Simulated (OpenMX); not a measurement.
Crystal: Cs.

```
Cs
1.0
     5.56631    0.00000    0.00000
    -2.78315    4.82056    0.00000
     0.00000    0.00000    9.25848
Cs
2
Direct
  0.66667 0.33333 0.75000
  0.33333 0.66667 0.25000
```

This isn't the form of Cs at room conditions, which is bcc.

| Property | Result |
| --- | --- |
| Program | OpenMX 3.8.5 |
| Task | single point |
| Functional | PBE |
| Potentials or basis | OpenMX 2013 PBE set, Cs12.0-s3p2d2, grid cutoff 300 Ry |
| k mesh | 7 × 7 × 3 |
| Occupations | fermi-dirac, width 0.05 eV |
| Spin | no spin polarisation |

On this cell: pressure -0.1 GPa; band gap on the k mesh none (metal or under the smearing width).

The same run follows on a disturbed copy (atoms moved at random, drawn with an rms of 0.05 Å):

```xyz
2
Lattice="5.5663 0.0000 0.0000 -2.7832 4.8206 0.0000 0.0000 0.0000 9.2585" Properties=species:S:1:pos:R:3 pbc="T T T"
Cs    2.7559    1.5896    6.9259
Cs    0.0138    3.2730    2.2958
```

Question: What does the disturbed cell give?

Answer: The energy (extrapolated to zero smearing) moves by -0.0 meV/atom; pressure -0.1 GPa; band gap on the k mesh none (metal or under the smearing width).

Forces on the atoms (eV/Å):
```
Cs   0.002  0.000  0.000
Cs  -0.001 -0.002 -0.001
```

Caveats: the basis of atomic orbitals isn't converged, which shifts pressures, moduli and gaps.

Cost: of two timed runs behind this (PBE single point; inputs of 2 atoms), the shorter took 3.5 min of wall time and the longer 3.6 min, on one thread of Arm Neoverse N1. Launch command: `openmx Cs.dat -nt 1 > Cs.std`. The hosts were shared, so the times are rough.
